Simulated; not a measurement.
## Zone-centre phonons of ZrN at 35 GPa: input and output

All numbers below come from an electronic-structure code, DFT PBEsol, scalar-relativistic, plane waves, PAW.

Launched with:
```bash
dft run input.yaml --threads 1 --pin off --max-ram 3072MiB --backend cpu --events-out ev --progress --plain --runs-dir out
```

Input (bare energies are in eV):
```yaml
crystal:
  lattice:
    - [3.0489741521, 0.0, 0.0]
    - [-1.5244870761, 2.6404890712, 0.0]
    - [0.0, 0.0, 5.2673105183]
  atoms:
    - { symbol: Zr, position: [0.3333333333, 0.6666666667, 0.25] }
    - { symbol: Zr, position: [0.6666666667, 0.3333333333, 0.75] }
    - { symbol: "N", position: [0.0, 0.0, 0.0] }
    - { symbol: "N", position: [0.0, 0.0, 0.5] }
basis:
  ecutwfc: 420
kpoints:
  mp_grid: { grid: [18, 18, 8] }
hamiltonian:
  xc: pbesol
scf:
  occupations: { method: fermi_dirac, width: 0.15 }
output:
  eigenvalues: true
phonons:
  method: dfpt
  eigenvectors: true
```

The end of the output:
```
--- Phonons (Γ-DFPT): 4 representative perturbations + reference, on 695 of 2592 k-points (Σ response iterations 12) ---
  k mesh reduced under 2 symmetry operations, with k and −k counted as one. Each operation leaves every solved perturbation unchanged. A smaller set is not used because it would not reduce the number of displacements ...
  ASR residual: 2.617e-4 → 0.000e0 eV/Å²; symmetrization residual: 2.043e-6 eV/Å²
  ASR residual per site (eV/Å²): 2.62e-4 2.62e-4 4.39e-5 4.39e-5
  Γ frequencies (cm⁻¹): 0.00 0.00 0.00 227.65 227.65 288.19 560.99 560.99 569.32 569.32 584.20 747.03
  non-analytic LO–TO correction: not included (Born effective charges unavailable; polar crystals: no LO–TO splitting at Γ)
```

The run took 4.3 min on 1 thread of Intel(R) Xeon(R) Platinum 8259CL CPU @ 2.50GHz (Skylake/Cascade Lake), with other jobs on the host, peak memory 2.2 GiB.

In a metal, frequencies and elastic constants depend on the k mesh and the smearing, soft modes and shear constants most. Other phases may be more stable at this pressure.

This form isn't the usual stable structure of the compound at low pressure.